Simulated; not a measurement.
## From the elastic tensor of ZrN to moduli and sound speeds

Theory: DFT PBE, scalar-relativistic, plane waves, PAW. Plane waves to 420 eV; Γ-centred k mesh 18×18×8; Fermi-Dirac smearing of 0.15 eV. No spin polarisation.

It takes space group P6_3/mmc (No. 194, hexagonal). Conventional cell: a = 3.191 Å, b = 3.191 Å, c = 5.502 Å, α = 90.00°, β = 90.00°, γ = 120.00°. Zr (site symmetry -6m2) has 6 N at 2.30 Å as nearest neighbours. N (site symmetry -3m) has 6 Zr at 2.30 Å as nearest neighbours.

In a metal, frequencies and elastic constants depend on the k mesh and the smearing, soft modes and shear constants most.

Relaxed-ion constants (GPa, on the Cartesian axes of the calculation):
C11 = 472.0, C12 = 139.6, C13 = 117.5, C22 = 472.0, C23 = 117.5, C33 = 508.6, C44 = 111.4, C55 = 111.4, C66 = 166.2 GPa; the others vanish.

Density 7.202 g/cm³; 4 atoms in 48.52 Å³.

The values that follow are for a polycrystal of randomly turned grains, by Hill's mean where one number stands.

```
Bulk modulus, Voigt / Reuss / Hill          : 244.6 / 244.6 / 244.6 GPa
Shear modulus, Voigt / Reuss / Hill         : 149.7 / 142.2 / 145.9 GPa
Young's modulus                             : 365 GPa
Poisson ratio                               : 0.251
Pugh ratio B/G                              : 1.68 (under 1.75, the rule of thumb for brittle)
Universal anisotropy index                  : 0.26
Longitudinal and transverse sound speeds    : 7809 and 4501 m/s
Debye temperature from the mean sound speed : 648 K
```

This form isn't the usual stable structure of the compound.

Cost: a run of the PBE elastic-constant calculation behind this (4 atoms in its input) took 2.7 min of wall time on one thread of AMD EPYC 9R45 (Zen 5), with a peak memory of 0.97 GiB. Launch command: `dft run input.yaml --threads 1 --pin off --max-ram 3072MiB --backend cpu --events-out ev --progress --plain --runs-dir out`. The host was shared with other jobs. The program was a development build.
